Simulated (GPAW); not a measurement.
Fe:

```
Fe
1.0
     0.00000    1.94174    1.96511
     1.49844    0.00000    1.96511
     1.49844    1.94174    0.00000
Fe
1
Direct
  0.00000 0.00000 0.00000
```

- Program: GPAW 26.7.0
- Task: relaxation of cell and atoms
- Functional: PBEsol
- Dispersion: D3(BJ)
- Potentials or basis: PAW data sets generated in the run's folder for this functional
- Cutoff: 600 eV
- Basis: pw
- k mesh: 9 × 9 × 9
- Occupations: fermi-dirac, width 0.05 eV
- Spin: collinear spin, ferromagnetic start
- Starting moments: [3.0] μB

At the start: pressure -13.1 GPa; volume 11.44 Å³/atom.

Q: How do energy, volume and symmetry change on relaxing?

A: Over 8 steps the energy falls by 54.9 meV/atom and the volume is 10.71 Å³/atom (-6.3 %); space group Im-3m (No. 229, to 0.05 Å); moment 2.08 μB per cell.

The path:
```
step  energy change (eV)  largest force (eV/Å)  pressure (GPa)  volume (Å³)
   1              0.0000                0.0000          -13.06        11.44
   2             -0.0311                0.0000           -5.79        10.99
   3             -0.0423                0.0000            3.47        10.58
   4             -0.0461                0.0000            2.44        10.62
   5             -0.0543                0.0000           -0.22        10.72
   6             -0.0548                0.0000           -0.05        10.72
   7             -0.0548                0.0000           -0.02        10.72
   8             -0.0549                0.0000            0.01        10.71
```

Final structure:
```xyz
1
Lattice="0.0000 1.9643 1.9641 1.3886 0.0000 1.9641 1.3886 1.9643 0.0000" Properties=species:S:1:pos:R:3 pbc="T T T"
Fe    0.0000    0.0000    0.0000
```

Caveat: each step starts from the last one's moments, so a moment once lost doesn't come back; the real-space grid changes only in steps as the cell moves; pairwise dispersion overbinds metals, which lowers pressure and volume.

Cost: the PBEsol+D3(BJ) cell relaxation behind this took 2.3 min of wall time on one thread of Arm Neoverse V2. The host was shared, so the time is rough.
